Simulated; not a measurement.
SrBi2O6, 9 atoms in the cell. Symmetry: P-31m, No. 162, trigonal system. Conventional cell: a = 5.541 Å, b = 5.541 Å, c = 5.340 Å, α = 90.00°, β = 90.00°, γ = 120.00°. Bi (site symmetry 32) is surrounded by 6 O at 2.12 Å. Sr (site symmetry -3m) has 6 O at 2.54 Å as nearest neighbours. O (site symmetry m) has 2 Bi at 2.12 Å as nearest neighbours. 

| Item | Value |
| --- | --- |
| Program | unnamed code |
| Task | band structure |
| Functional | r2SCAN |
| Potentials or basis | built-in PAW |
| Cutoff | 500 eV (not typed: the program's choice for these potentials) |
| k mesh | 6 × 6 × 5 |
| Occupations | fermi-dirac, width 0.05 eV |
| Spin | no spin polarisation |
| Path | [["G", "M", "K", "G", "A", "L", "H", "A"], ["L", "M"], ["K", "H"]] |
| Points for each segment of the path | 10 |

Potentials or basis: built-in PAW.

The run is started by

```console
$ dft run input.yaml --threads 4 --pin off --max-ram 11264MiB --backend cpu --events-out ev --progress --plain --runs-dir out
```

Hardware: 4 threads of Intel(R) Xeon(R) Processor @ 2.70GHz (shared host).

Q: Estimate the wall time of this run.

A: Wall time 19 s on 4 threads of Intel(R) Xeon(R) Processor @ 2.70GHz, on a shared host, peak memory 1.1 GiB. Counts: scf iterations 7, plane waves 3553, k points 27, bands 60.
